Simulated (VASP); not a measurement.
# A VASP 6.6.1 single-point calculation on CuCl

INCAR

```
ENCUT = 520
SIGMA = 0.02
ISIF = 2
NSW = 0
LWAVE = .FALSE.
LREAL = .TRUE.
NBANDS = 16
LCHARG = .FALSE.
EDIFF = 1E-7
ISMEAR = -1
AMIX = 0.2
LASPH = .TRUE.
BMIX = 0.0001
IBRION = -1
NELM = 73
GGA = PE
PREC = Accurate
```

KPOINTS

```
KPOINTS created by Atomic Simulation Environment
0
Gamma
8 8 8
0 0 0
```

POSCAR

```
Cu Cl
 1.0000000000000000
     1.9362730274051947    1.1179077535970008    3.1616189682000000
    -1.9362730274051947    1.1179077535970008    3.1616189682000000
     0.0000000000000000   -2.2358155071940016    3.1616189682000000
 Cu  Cl
   1   1
Cartesian
 -0.0000000000000001 -0.0000000000000001  9.4041231067958702
 -0.0000000000000000  0.0000000000000000  2.2907054565759313
```

The recommended PBE PAW datasets give the neutral cell 18 valence electrons.

Command

```
mpirun -np 1 vasp_std
```

OSZICAR

```
N       E                     dE             d eps       ncg     rms          rms(c)
DAV:   1     0.114756331405E+03    0.11476E+03   -0.84341E+03  2088   0.139E+03
DAV:   2     0.290343474638E+01   -0.11185E+03   -0.10165E+03  2272   0.262E+02
DAV:   3    -0.630466048521E+01   -0.92081E+01   -0.90632E+01  2704   0.776E+01
DAV:   4    -0.653908719042E+01   -0.23443E+00   -0.23422E+00  2576   0.122E+01
DAV:   5    -0.654853617991E+01   -0.94490E-02   -0.94483E-02  2968   0.263E+00    0.500E+00
DAV:   6    -0.636900309944E+01    0.17953E+00   -0.40415E-01  2816   0.167E+01    0.326E+00
DAV:   7    -0.635624914083E+01    0.12754E-01   -0.74701E-02  2992   0.204E+00    0.245E+00
DAV:   8    -0.635046199445E+01    0.57871E-02   -0.14544E-02  3208   0.140E+00    0.130E+00
DAV:   9    -0.635074128744E+01   -0.27929E-03   -0.27304E-03  3096   0.705E-01    0.189E-01
DAV:  10    -0.634990719137E+01    0.83410E-03   -0.13768E-03  3312   0.485E-01    0.266E-02
DAV:  11    -0.634993681958E+01   -0.29628E-04   -0.19694E-04  2936   0.183E-01    0.261E-02
DAV:  12    -0.634994508628E+01   -0.82667E-05   -0.25556E-05  3328   0.803E-02    0.212E-02
DAV:  13    -0.634994535269E+01   -0.26642E-06   -0.33576E-06  2752   0.198E-02    0.368E-03
DAV:  14    -0.634994537364E+01   -0.20947E-07   -0.16039E-07  2248   0.419E-03
   1 F= -.63499454E+01 E0= -.63499454E+01  d E =-.240661E-07
```

From OUTCAR

```
k-points           NKPTS =     65   k-points in BZ     NKDIM =     65   number of bands    NBANDS=     16

   NELECT =      18.0000    total number of electrons

   dimension x,y,z NGX =    30 NGY =   30 NGZ =   30
   dimension x,y,z NGXF=    60 NGYF=   60 NGZF=   60

  energy-cutoff  :      520.00
  volume of cell :       41.06
      direct lattice vectors                 reciprocal lattice vectors
     1.936273027  1.117907754  3.161618968     0.258228046  0.149088032  0.105431216
    -1.936273027  1.117907754  3.161618968    -0.258228046  0.149088032  0.105431216
     0.000000000 -2.235815507  3.161618968     0.000000000 -0.298176064  0.105431216

 k-points in reciprocal lattice and weights: KPOINTS created by Atomic Simulation Env
   0.00000000  0.00000000  0.00000000       0.002
   0.12500000  0.00000000  0.00000000       0.012
   0.25000000  0.00000000  0.00000000       0.012
   0.37500000  0.00000000  0.00000000       0.012
   0.50000000  0.00000000  0.00000000       0.006
   0.12500000  0.12500000  0.00000000       0.012
   0.25000000  0.12500000  0.00000000       0.023
   0.37500000  0.12500000  0.00000000       0.023
   ...

 E-fermi :   3.8013

 k-point     1 :       0.0000    0.0000    0.0000
  band No.  band energies     occupation
      1     -13.3083      2.00000
      2      -1.2370      2.00000
      3      -1.2370      2.00000
      4      -1.2365      2.00000
      5       2.1792      2.00000
      6       2.1792      2.00000
      7       3.5477      1.99999
      8       3.5480      1.99999
      9       3.5480      1.99999
     10       4.0287      0.00002
     11      10.2981      0.00000
     12      10.2981      0.00000
     13      10.2993      0.00000
     14      15.2121      0.00000
     15      15.2121      0.00000
     16      16.0165      0.00000

 k-point     2 :       0.1250    0.0000    0.0000
  band No.  band energies     occupation
      1     -13.2524      2.00000
      2      -1.5308      2.00000
      3      -1.2343      2.00000
      4      -1.2339      2.00000
      5       2.1710      2.00000
      6       2.1711      2.00000
      7       3.2026      2.00000
      8       3.4815      2.00000
      9       3.4816      2.00000
     10       4.6740      0.00000
     11       9.9353      0.00000
     12      10.4893      0.00000
     13      10.4901      0.00000
     14      14.6822      0.00000
     15      14.6824      0.00000
     16      16.5262      0.00000

 k-point     3 :       0.2500    0.0000    0.0000
  band No.  band energies     occupation
      1     -13.1126      2.00000
      2      -2.1416      2.00000
      3      -1.2299      2.00000
      4      -1.2295      2.00000
      5       2.1717      2.00000
      6       2.1718      2.00000
      7       2.7763      2.00000
      8       3.3144      2.00000
      9       3.3145      2.00000
     10       5.6575      0.00000
     11       9.5625      0.00000
     12      10.7810      0.00000
     13      10.7812      0.00000
     14      14.4568      0.00000
     15      14.4577      0.00000
     16      15.7202      0.00000

 ...

  Total       -0.3116091     -0.3116091     -0.3452880      0.0000000     -0.0000000      0.0000000
  in kB      -12.1587050    -12.1587050    -13.4728287      0.0000000     -0.0000000      0.0000000
  external PRESSURE =     -12.5967462 kB  Pullay stress =       0.0000000 kB

 POSITION                                       TOTAL-FORCE (eV/Angst)
 -----------------------------------------------------------------------------------
      0.00000      0.00000      9.40412         0.000000      0.000000      0.030617
      0.00000      0.00000      2.29071         0.000000     -0.000000     -0.030617
 -----------------------------------------------------------------------------------
    total drift:                                0.000000      0.000000      0.062264

  FREE ENERGIE OF THE ION-ELECTRON SYSTEM (eV)
  ---------------------------------------------------
  free  energy   TOTEN  =        -6.3499453736 eV

  energy  without entropy=       -6.3499453496  energy(sigma->0) =       -6.34994536
```

It converged. Results: gap between bands v and c on the k mesh 0.48 eV; least direct gap on the k mesh 0.48 eV; pressure -1.3 GPa; largest force 0.03 eV/Å. Band v is the last that the valence electrons fill when counted band by band, and c is the next.

These settings aren't sound, so the numbers aren't properties of the crystal.

On sound settings PBE gives a gap of 0.48 eV on its mesh and a pressure of -1.2 GPa for the intended cell.

The run took about 73 s on one core of a shared host (Intel Xeon Platinum 8488C) and held 0.16 GiB at most.
